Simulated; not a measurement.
# TiO2: a relaxation

The task: find the equilibrium cell of TiO2.

Method: DFT PBE+U, scalar-relativistic, plane waves, PAW.

## 1. The structure to begin with

The structure is tetragonal, space group I4_1/amd (No. 141). Conventional cell: a = 3.785 Å, b = 3.785 Å, c = 9.514 Å, α = 90.00°, β = 90.00°, γ = 90.00°. Ti (site symmetry -4m2) is surrounded by 6 O at 1.94 to 1.97 Å. Around O (site symmetry 2mm) lie 3 Ti at 1.94 to 1.97 Å.

As a file:

```cif
data_structure
_symmetry_space_group_name_H-M 'I4_1/amd:1'
_symmetry_Int_Tables_number 141
_cell_length_a 3.7850
_cell_length_b 3.7850
_cell_length_c 9.5140
_cell_angle_alpha 90.000
_cell_angle_beta 90.000
_cell_angle_gamma 90.000
_cell_volume 136.30
loop_
_atom_site_label
_atom_site_type_symbol
_atom_site_symmetry_multiplicity
_atom_site_Wyckoff_symbol
_atom_site_fract_x
_atom_site_fract_y
_atom_site_fract_z
_atom_site_occupancy
Ti1 Ti 4 a 0.00000 0.00000 0.00000 1
O1 O 8 e 0.00000 0.00000 0.20660 1
```

Source of the structure: the Crystallography Open Database.

(A quick probe on a coarse mesh, which set the mesh and smearing, is not shown.)

## 3. Coarse relaxation

input.yaml reads:

```yaml
crystal:
  lattice:
    - [-1.8925, 1.8925, 4.757]
    - [1.8925, -1.8925, 4.757]
    - [1.8925, 1.8925, -4.757]
  atoms:
    - { symbol: Ti, position: [0.0, 0.0, 0.0] }
    - { symbol: Ti, position: [0.75, 0.25, 0.5] }
    - { symbol: O, position: [0.2066, 0.2066, 0.0] }
    - { symbol: O, position: [0.9566, 0.4566, 0.5] }
    - { symbol: O, position: [0.5434, 0.0434, 0.5] }
    - { symbol: O, position: [0.7934, 0.7934, 0.0] }
basis:
  ecutwfc: 420
kpoints:
  mp_grid: { grid: [8, 8, 8] }
hamiltonian:
  xc: pbe
  hubbard: { sites: [{ species: Ti, l: d, u_eff: 4.0 }] }
scf:
  occupations: { method: gaussian, width: 0.1 }
output:
  forces: true
  stress: true
  eigenvalues: true
relax:
  adjacent_minimum: "off"
  f_tol: 0.05
  max_steps: 80
  cell: { stress_tol: 0.5 }
```

Launch:

```console
> dft run input.yaml --threads 1 --pin off --max-ram 2560MiB --backend cpu --events-out ev --progress --plain --runs-dir out
```

The session goes on with these runs: full relaxation.

Q: Predict the outcome of this session. Wanted: relaxed cell; volume; gap on the mesh.

As calculated:

| quantity | value |
| --- | --- |
| relaxed cell (conventional) | a = 3.818 Å, b = 3.818 Å, c = 9.777 Å, α = 90.00°, β = 90.00°, γ = 90.00° |
| space group (0.01 Å) | I4_1/amd (No. 141) |
| volume | 11.88 Å³/atom |
| gap on the mesh | 2.65 eV |

In words: The relaxed volume is 4.6 % larger than at the start. Against the measured lattice constant a of TiO2, 3.7842 Å (a printed reference work, textbook), the calculated 3.818 Å is off by +0.9 %. Measured lattice constant c of TiO2: 9.5146 Å (a printed reference work, textbook). This calculation gives 9.777 Å (+2.8 %). That is the cell relaxed with PBE+U, without thermal expansion or zero-point motion.

**Sources of the measured values.**

**Q: What are the cell and the bond lengths?**

A: Anatase is tetragonal, space group I4₁/amd, with compiled cell edges a = 3.7842 Å and c = 9.5146 Å [6]. A compiled EXAFS result, taken at the Ti K edge, puts the six nearest oxygens at an average of 1.97 Å from titanium [7]; the shell in fact consists of four shorter and two slightly longer bonds. The handbook density of 3.84 g/cm³ [8] is a little over 1% below what this cell implies for stoichiometric TiO₂. The density therefore suits a rough check only.

**Q: Where does direct optical absorption set in?**

A: Ellipsometry at 20 K on an undoped single crystal shows a sharp peak at 3.79 eV for light polarized perpendicular to c, with an Urbach tail below it, and a broader feature at 4.61 eV [5]. For light polarized along c the peak is at 4.13 eV [5]. The 3.79 and 4.13 eV peaks stay in place in a crystal n-doped to 2 × 10¹⁹ cm⁻³ [5]. The source reports strongly bound excitons in anatase [5], so the 3.79 eV peak is not the direct quasiparticle gap, which lies higher by roughly 0.2 eV. The smallest gap is indirect and lies below the peak.

**Q: Where are the Raman lines?**

A: In a commercial powder with crystallites of about 200 nm, excited at 514.5 nm, the Eg modes are at 143.0 (at 298 K), 197.8 and 638.4 cm⁻¹, and the lower B1g mode is at 394.8 cm⁻¹, all at room temperature and within ±0.6 cm⁻¹ [2]. A single position, 516.1 cm⁻¹, is given for both A1g and the upper B1g mode [2], so it cannot test the splitting between them.

**Q: How do the infrared modes respond to strain?**

A: Single-crystal values quoted from earlier work put the two transverse Eu modes at 262.0 and 435 cm⁻¹, and the A2u mode at 367 cm⁻¹ [9]. Epitaxial films on (110) NdGaO₃, stretched in the plane and compressed along c, have lower Eu frequencies at room temperature. In a 20 nm film strained by 1.67% along a and 1.44% along b, the lower mode is at 242.7 or 244.6 cm⁻¹, depending on polarization, and the upper one at 425.8 or 424.9 cm⁻¹ [9]. In films of 80 and 100 nm, with strains of 0.8% or less, the lower mode lies between 252.8 and 257.3 cm⁻¹ [9]. The source regards the shifts in these two films as equal within error, and argues from the small Eu shifts that a dramatic softening of the A2u mode is unlikely [9].

**Q: What is its thermochemistry at room temperature?**

A: Compiled values give an enthalpy of formation from the elements of −224.6 kcal/mol at 298.15 K [1], a standard entropy of 49.9 J/(mol K) at 298 K [3] and a heat capacity Cp of 55.3 J/(mol K) at 298.15 K [4]. The enthalpy is too coarse a test for the energy difference between anatase and rutile, which is only a few kJ/mol.

Sources

[1] a printed reference work, on thermochemical properties of inorganic elements and compounds
[2] "Contactless Temperature Sensing at the Microscale Based on Titanium Dioxide Raman Thermometry" (2021, doi:10.3390/bios11040102)
[3] a printed reference work, on thermochemistry of titanium hydride, halides, oxides, carbide, nitride
[4] a printed reference work, on heat capacities of inorganic compounds
[5] "Strongly bound excitons in anatase TiO2 single crystals and nanoparticles" (2016, arXiv:1601.01244)
[6] a printed reference work, on octahedral connectivity and titanium dioxide polymorph structures
[7] a printed reference work, on structure of silica sonogels and aerogels
[8] a printed reference work, on physical properties and thermochemistry of common oxides
[9] "No clear evidence of ferroelectric order in tensile-strained anatase-TiO2 thin films grown on (110) NdGaO3 substrates" (2016, arXiv:1602.02571)

A printed reference work, textbook reports, for a bulk crystal of TiO2: lattice constant a 3.7842 Å; lattice constant c 9.5146 Å.

Wall times with 6 atoms in the input: PBE+U single point, 16 s; PBE+U cell relaxation (2 runs), 34 to 60 s each. They ran on one thread of Arm Neoverse V2. The times give a sense of scale, and aren't a controlled comparison. The hosts were shared, and the program was a development build.
